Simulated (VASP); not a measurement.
Runs of VASP 6.6.1 on CaCl2. Symmetry: P4_2/mnm, No. 136, tetragonal system. The conventional cell has a = 6.405 Å, b = 6.405 Å, c = 4.184 Å, α = 90.00°, β = 90.00°, γ = 90.00°. Ca (site symmetry mmm) has 6 Cl at 2.75 Å as nearest neighbours. Cl (site symmetry m2m) has 3 Ca at 2.75 Å as nearest neighbours. The cell comes from a database or a generator and needn't be the stable form of this composition.

```csv
level,potentials or basis,gap on the mesh (eV),pressure (GPa),relaxed volume (Å³/atom)
PW91,"VASP PAW PBE potentials, release 64 (Ca_sv, Cl)",5.33,0.0,(b)
revPBE,"VASP PAW PBE potentials, release 64 (Ca_sv, Cl)",5.45,0.0,30.58
AM05,"VASP PAW PBE potentials, release 64 (Ca_sv, Cl)",5.33,0.0,28.56
RPBE,"VASP PAW PBE potentials, release 64 (Ca_sv, Cl)",5.46,0.0,30.97
SCAN,"VASP PAW PBE potentials, release 64 (Ca_sv, Cl)",5.94,0.0,28.40
LDA,"VASP PAW LDA potentials, release 64 (Ca_sv, Cl)",5.08,0.0,(a)
r2SCAN,"VASP PAW PBE potentials, release 64 (Ca_sv, Cl)",5.95,0.0,28.61
BLYP,"VASP PAW PBE potentials, release 64 (Ca_sv, Cl)",5.25,0.0,30.28
PBEsol,"VASP PAW PBE potentials, release 64 (Ca_sv, Cl)",5.26,0.0,27.85
```

Alike in all rows: task relaxation of cell and atoms; no spin polarisation; cell relaxed; k mesh 3 × 3 × 5; cutoff (eV) 600; smearing fermi-dirac 0.05 eV.

Problem. Fill in the values left out.

Solution. (a) 26.50; (b) 29.14.

Caveats: an odd mesh through Γ misses points on the zone boundary, where band edges often lie; the PAW data sets were made with another functional, which shifts forces and pressure a little (some runs).

Runs at the PBE level aren't shown here.

Timing: 9 timed runs behind this (inputs of 6 atoms) needed 3.2 to 24 min of wall time each (median 7.2 min), on one MPI rank of AMD EPYC 7R43 (Zen 3). Of these: PBEsol cell relaxation, 3.2 min; AM05 cell relaxation, 5.1 min; LDA cell relaxation, 6.3 min; revPBE cell relaxation, 8.7 min; RPBE cell relaxation, 8.7 min; r2SCAN cell relaxation, 24 min. Launch command: `mpirun -np 1 vasp_std > vasp.out`. Each time covers all that its run computed. The hosts were shared with other jobs, which can slow a run.
